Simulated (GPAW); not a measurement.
Input of a GPAW 26.7.0 run:

run.py

```python
import numpy as np
from ase.dft.bandgap import bandgap
from ase.io import read, write
from gpaw import GPAW, PW
from gpaw.response.df import DielectricFunction

atoms = read('POSCAR')

calc = GPAW(mode=PW(450),
            xc='PBE',
            kpts={'size': (7, 7, 7), 'gamma': True},
            occupations={'name': 'fermi-dirac', 'width': 0.001},
            nbands=11,
            convergence={'density': 1e-06},
            maxiter=150,
            txt='gpaw.txt')
atoms.calc = calc
energy = atoms.get_potential_energy()
calc.write('gs.gpw')
write('result.traj', atoms)
print(f'Energy: {energy:.6f} eV')
print('Fermi level:', round(calc.get_fermi_level(), 4), 'eV')
print(f'Gap: {bandgap(calc)[0]:.4f} eV, direct: {bandgap(calc, direct=True)[0]:.4f} eV')

for size in [(21, 21, 21)]:
    name = 'x'.join(str(n) for n in size)
    dense = calc.fixed_density(kpts={'size': size, 'gamma': True},
                               nbands=30, convergence={'bands': 24, 'eigenstates': 1e-7},
                               update_fermi_level=True, txt=f'dense-{name}.txt')
    dense.write(f'{name}.gpw', mode='all')
    df = DielectricFunction(f'{name}.gpw', frequencies=np.array([0.0]), hilbert=False, eta=0.001,
                            ecut=80, nbands=24, intraband=False, txt=f'df-{name}.txt')
    for xc in ['RPA']:
        for direction in ['x', 'y', 'z', [0, 1, 1], [1, 0, 1], [1, 1, 0]]:
            e0, e = df.get_macroscopic_dielectric_constant(xc=xc, direction=direction)
            print(f'{name} {xc} {direction}: {e0:.4f} without, {e:.4f} with local fields')
```

POSCAR

```
AlP
1.0
    0.0000000000      2.7435501949      2.7435501949
    2.7435501949      0.0000000000      2.7435501949
    2.7435501949      2.7435501949      0.0000000000
P Al
1 1
Direct
    0.7500000000      0.7500000000      0.7500000000
    0.0000000000      0.0000000000      0.0000000000
```

Potentials or basis: GPAW PAW data sets (gpaw-data 1.2.1), pw.

The run is started by

```console
$ OMP_NUM_THREADS=1 python run.py
```

(1) Predict the electronic dielectric tensor (diagonal).

(2) Estimate the band gap on the k mesh.

Results:

(1) 7.47.

(2) 1.73 eV, indirect (least direct gap 3.17 eV).

Caveat: the long-wavelength limit can be off by a per cent or two; an odd mesh through Γ misses points on the zone boundary, where band edges often lie.

**The experiment to reproduce.**

From a printed reference work, textbook, for a bulk crystal of AlP: high-frequency dielectric constant 7.56.

The gap isn't set beside the measured one, since this odd mesh misses points on the zone boundary. Measured high-frequency dielectric constant of AlP: 7.56 (a printed reference work, textbook). This calculation gives 7.47 (-1.1 %).

Time and hardware: the GPAW run behind this (2 atoms in its input) took 3.9 min of wall time on one thread of Intel Xeon at 2.5 GHz (Skylake/Cascade Lake). The host was shared with other jobs.
